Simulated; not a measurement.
# LaS: a sweep of the smearing

The task here is to estimate one member of a computed series from the others.

The COD entry's cell or inner coordinates are ideal or old and differ from later refinements, so a difference from it is no clean test against experiment.

Program: an electronic-structure code. Level of theory: DFT, PBE, all-electron LAPW, scalar-relativistic. These are calculated values, not measurements.

## Starting point

It takes space group Fm-3m (No. 225, cubic). The conventional cell has a = 5.842 Å, b = 5.842 Å, c = 5.842 Å, α = 90.00°, β = 90.00°, γ = 90.00°. La (site symmetry m-3m) has 6 S at 2.92 Å as nearest neighbours. S (site symmetry m-3m) has 6 La at 2.92 Å as nearest neighbours.

Coordinates:

```
La S
1.0
     0.00000    2.92100    2.92100
     2.92100    0.00000    2.92100
     2.92100    2.92100    0.00000
La S
1 1
Direct
  0.00000 0.00000 0.00000
  0.50000 0.50000 0.50000
```

The cell comes from a crystallographic database entry that wasn't checked; take it as a given geometry, which may be far from equilibrium.

Atoms are numbered in the order of the input: La1, S2.

The first run:

The input, input.yaml:

```yaml
crystal:
  lattice:
    - [0.0, 2.921, 2.921]
    - [2.921, 0.0, 2.921]
    - [2.921, 2.921, 0.0]
  atoms:
    - { symbol: La, position: [0.0, 0.0, 0.0] }
    - { symbol: S, position: [0.5, 0.5, 0.5] }
kpoints:
  mp_grid: { grid: [9, 9, 9] }
scf:
  occupations: { method: gaussian, width: 0.2 }
hamiltonian:
  xc: pbe
  pseudopotentials: { kind: all_electron, lapw: { basis_error: 0.0005 } }
output:
  forces: true
  stress: true
  eigenvalues: true
```

Among the steps run: With Gaussian smearing of 0.2 eV; With Fermi–Dirac smearing of 0.28 eV; With Methfessel–Paxton smearing of 0.2 eV; With Fermi–Dirac smearing of 0.15 eV; With tetrahedron filling.

One of the session's tables, all rows but one given; the rest of the session is left out.

```
                            smearing  energy from the first row (meV/atom)
         Gaussian smearing of 0.2 eV                                  0.00
     Fermi–Dirac smearing of 0.28 eV                                     ?
Methfessel–Paxton smearing of 0.2 eV                                  0.05
     Fermi–Dirac smearing of 0.15 eV                                  0.83
                 tetrahedron filling                                  3.19
```

Q: Estimate the row for Fermi–Dirac smearing of 0.28 eV from the others.

As computed: energy from the first row (meV/atom): 4.46. In the column «energy from the first row (meV/atom)» it is the highest.

Energies are those extrapolated to zero smearing.

Caveats from the session: Warnings in the runs' records: band table not solved further, tetrahedron derivatives may miss energy slope.

Cost: 5 timed runs behind this (inputs of 2 atoms) took 7.1 to 10 s of wall time each (median 7.3 s), on one thread (processor not recorded). The program was a development build.
